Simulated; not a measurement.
The calculation used an electronic-structure code, DFT PBE, scalar-relativistic, plane waves, PAW, and for the lanthanide a 4f-in-core norm-conserving potential. All cells share a 770 eV cutoff and Γ-centred k meshes spaced at most about 0.3 Å⁻¹ (about 0.25 or finer for metals, 2π included). No spin polarisation.

Each guess is relaxed in cell and atoms at zero pressure, on a coarse mesh first where it starts far from rest and then on a converged one. The steps can't lower the symmetry of the start, but it can rise. Energies are static (0 K, no zero-point motion).

This guess for ErBi isn't its lowest structure:

```
Er Bi
1.0
     3.82838    0.00000    0.00000
     0.00000    3.82838    0.00000
     0.00000    0.00000    3.82838
Er Bi
1 1
Direct
  0.50000 0.50000 0.50000
  0.00000 0.00000 0.00000
```

Question: Where does the relaxation end?

Answer: Pm-3m at 28.1 Å³/atom → Pm-3m (caesium chloride type) at 28.8 Å³/atom. Conventional cell: a = 3.861 Å. Er has 8 Bi at 3.34 Å and 6 Er at 3.86 Å; Bi is surrounded by 8 Er at 3.34 Å and 6 Bi at 3.86 Å.

Space group Pm-3m (No. 221). a = 3.861 Å, b = 3.861 Å, c = 3.861 Å, α = 90.00°, β = 90.00°, γ = 90.00°
```tsv
atom	site	symmetry	x	y	z
Er	1b	m-3m	0.5000	0.5000	0.5000
Bi	1a	m-3m	0.0000	0.0000	0.0000
```

Question: Compare it with the lowest ErBi structure at this level.

Answer: It lies 278 meV/atom above the lowest of the 4 forms computed, a structure that the Crystallography Open Database (COD) lists, of the rock salt type. Space group Fm-3m (No. 225), cubic, a = 6.277 Å. Around Er lie 6 Bi at 3.14 Å; Bi has 6 Er at 3.14 Å. That form has 30.9 Å³/atom and no gap on its mesh, nor has the guess's end. Counting all near atoms (those within 1.25 times the shortest distance at each site; a plus sign parts nearer from farther groups), the guess's end has Er 8+6, Bi 8+6 and the lowest form has Er 6, Bi 6.

These runs have no spin–orbit coupling, which can matter for Bi. Some candidate types were left out of the draw beforehand, so a known form may be missing.

The lanthanide is trivalent by construction, without f bands, f moments or other valences.
